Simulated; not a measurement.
# Computed properties of AgNO3 (R3m)

All numbers come from an electronic-structure code. Non-magnetic throughout; all numbers are computed.

Structure: AgNO3 (started from an entry of an open crystallographic database), at its r2SCAN+rVV10 minimum. The symmetry is R3m (No. 160, trigonal); conventional cell a = 5.058 Å, c = 7.962 Å, 11.76 Å³ an atom. Ag has 9 O at 2.61–2.62 Å; N has 3 O at 1.25 Å; O has 1 N at 1.25 Å and 3 Ag at 2.61–2.62 Å.

Gaps on the r2SCAN+rVV10 cell, each the least over its mesh and the special points:
```tsv
level	k mesh	gap (eV)	kind	edges	least direct gap (eV)
LDA	6×6×6	1.37	indirect	L → T	2.07
PBE	6×6×6	1.55	indirect	L → T	2.25
PBE+SOC	6×6×6	1.52	indirect	L → T	2.20
r2SCAN	6×6×6	1.99	indirect	L → T	2.71
r2SCANh	4×4×4	2.97	indirect	L → T	3.67
HSE06	4×4×4	3.39	indirect	L → T	4.09
DDH-PBE0	4×4×4	4.39	indirect	L → T	5.08
PBE0	4×4×4	4.15	indirect	L → T	4.85
```
PBE: smearing of 0.02 eV; the others have fixed occupations.
Wave cutoffs: 420 eV, 500 eV (r2SCAN, r2SCANh).

The HSE06 gap is indirect, 3.39 eV (L to T), below the direct gap of 4.09 eV at T. Spin-orbit coupling changes the PBE gap by -0.03 eV, to 1.52 eV.

r2SCAN covers 24 % of the step from PBE to HSE06. For gaps to 0.1 eV, spin-orbit coupling (up to 0.05 eV here) can be left out. All these functionals give a gap of the same kind, indirect.

r2SCAN (ground state on 6×6×6): ε∞: 3.81 along x and y, 2.60 along z. Born charges, averaged over directions: Ag +1.40, N +2.15, O -1.18 e. PBE (ground state on 6×6×6): The electronic dielectric tensor ε∞ is 4.15 along x and y, 2.74 along z. Born charges, averaged over directions: Ag +1.43, N +2.13, O -1.19 e.

Only the levels marked +SOC include spin-orbit coupling.

The meshes of the hybrids are coarse, so their gaps aren't converged to the digits shown.

Time and hardware: 7 of the runs behind this (inputs of 5 atoms) needed 3.4 s to 1.8 min of wall time each (median 31 s), on 2 threads (processor not recorded). Among them: LDA single point, 3.4 s; PBE band structure, 5.6 s; r2SCAN single point, 6.7 s; r2SCAN+rVV10 relaxation, 91 s. Launch command: `dft run input.yaml --threads 2 --pin off --max-ram 29491MiB --backend cpu --events-out ev --progress --plain --runs-dir out`. Each time covers all that its run computed. The program was a development build.
